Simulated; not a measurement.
# Ca4H12Rh3, one structure, two calculations

Cell: a Materials Project structure (computed, not necessarily an observed phase).

Space group Im-3m (No. 229); a = 7.2705 Å.

```
site  Wyckoff  site symmetry       x       y       z
  Ca       8c           .-3m  0.2500  0.2500  0.7500
  H5      12e           4m.m  0.0000  0.0000  0.7328
 H11      12d          -4m.2  0.0000  0.5000  0.2500
  Rh       6b         4/mm.m  0.5000  0.0000  0.0000
```

One atom of each set is listed; the run and its k-mesh use a cell of 19 atoms with edges of 6.30, 6.30, 6.30 Å.

First run. Level of theory: DFT, PBE, plane waves and PAW, scalar-relativistic, 420 eV cutoff, Γ-centred 7×7×7 k-points, Fermi–Dirac smearing 0.05 eV.

| site | V_zz (10²¹ V/m²) | η |
| --- | --- | --- |
| Ca | 2.38 | 0.00 |
| H5 | 0.76 | 0.00 |
| H11 | 0.65 | 0.00 |
| Rh | -4.66 | 0.00 |

Second run. The same atoms and settings, except that the gradients are read without the response of the frozen cores to their surroundings (frozen_core: stored), which the first run includes.

(1) Given the first result, estimate the second.

Answers

(1) 

```tsv
site	V_zz	η	change of V_zz
Ca	2.37	0.00	-0.01
H5	0.76	0.00	0.00
H11	0.65	0.00	0.00
Rh	-5.51	0.00	-0.85
```

The largest change of V_zz is on Rh, from -4.66 to -5.51. In per cent, |V_zz| changes by -1 on Ca, +18 on Rh (all sites that start above 2).

With no gap above 0.1 eV, as in a metal, the gradients can converge slowly in k. Without spin–orbit coupling (the program notes it for Rh) the gradients can shift by some per cent, and by up to a factor of two, as the program warns.
For the first run: With these PAW files V_zz is typically within 2 to 3 % of all-electron values, but misses above 10 % occur on Rh.

Cost: two timed runs behind this (inputs of 19 atoms) took 24 s of wall time each, on one thread of Arm Neoverse V1. Launch command: `dft run input.yaml --threads 1 --pin off --max-ram 2560MiB --backend cpu --events-out ev --progress --plain --runs-dir out`. The hosts were shared, so the times are rough. The program was a development build.
